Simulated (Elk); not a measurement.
# Compton profiles of InAs (F-43m)

```
In As
1.0
     0.00000    3.01800    3.01800
     3.01800    0.00000    3.01800
     3.01800    3.01800    0.00000
In As
1 1
Cartesian
  0.0000 0.0000 0.0000
  4.5270 4.5270 4.5270
```

Computed, not measured; unless marked otherwise by LDA, all-electron APW+lo in Elk 11.2.3 with local patches, scalar-relativistic. k mesh 8×8×8, Fermi-Dirac smearing of 0.027 eV, RKmax 7.5. Cell and positions are as listed in the database, not relaxed.

The momentum density of the 34 electrons in bands (cores left out) is summed up to 8 bohr⁻¹ and integrated over planes: J(p) = ∬ ρ(p) d²p⊥, in electrons a cell per bohr⁻¹, impulse approximation, no correlation correction.

What are the directional profiles (Cartesian directions)?

| p (bohr⁻¹) | J[100] | J[110] | J[111] |
| --- | --- | --- | --- |
| 0.00 | 10.307 | 10.228 | 10.297 |
| 0.25 | 9.987 | 9.877 | 9.821 |
| 0.50 | 8.483 | 8.443 | 8.608 |
| 0.75 | 6.383 | 6.677 | 6.504 |
| 1.00 | 4.978 | 4.884 | 4.926 |
| 1.25 | 4.342 | 4.332 | 4.330 |
| 1.50 | 3.844 | 3.859 | 3.849 |
| 1.75 | 3.353 | 3.333 | 3.357 |
| 2.00 | 2.863 | 2.863 | 2.859 |
| 2.25 | 2.403 | 2.412 | 2.384 |
| 2.50 | 1.987 | 1.977 | 1.971 |
| 2.75 | 1.629 | 1.628 | 1.629 |
| 3.00 | 1.328 | 1.336 | 1.340 |
| 3.25 | 1.082 | 1.079 | 1.091 |
| 3.50 | 0.888 | 0.884 | 0.888 |
| 3.75 | 0.731 | 0.734 | 0.725 |
| 4.00 | 0.603 | 0.601 | 0.597 |

How many electrons have |p| along the first direction under 4 bohr⁻¹?

Twice the area under J[100] is 29.87 (the cutoff trims the planes, and the coarse grid in p adds an error of a per cent or so) of 34; the rest lies at higher momentum, in the tails that orthogonality to the cores and any tightly bound shells give, or beyond the cutoff.

Keep in mind: the listed cell is idealised, measured hot or off later refinements; this read-out of Elk was held against a second program or published values on a few crystals only; momentum cutoff trims the tails of tight shells; anisotropy of a metal carries mesh noise.

Time and hardware: the Elk run behind this (2 atoms in its input, one SCF iteration) needed 98 s on one thread of Arm Neoverse V2. Launch command: `OMP_NUM_THREADS=1 elk`. The host was shared, so the time is rough.
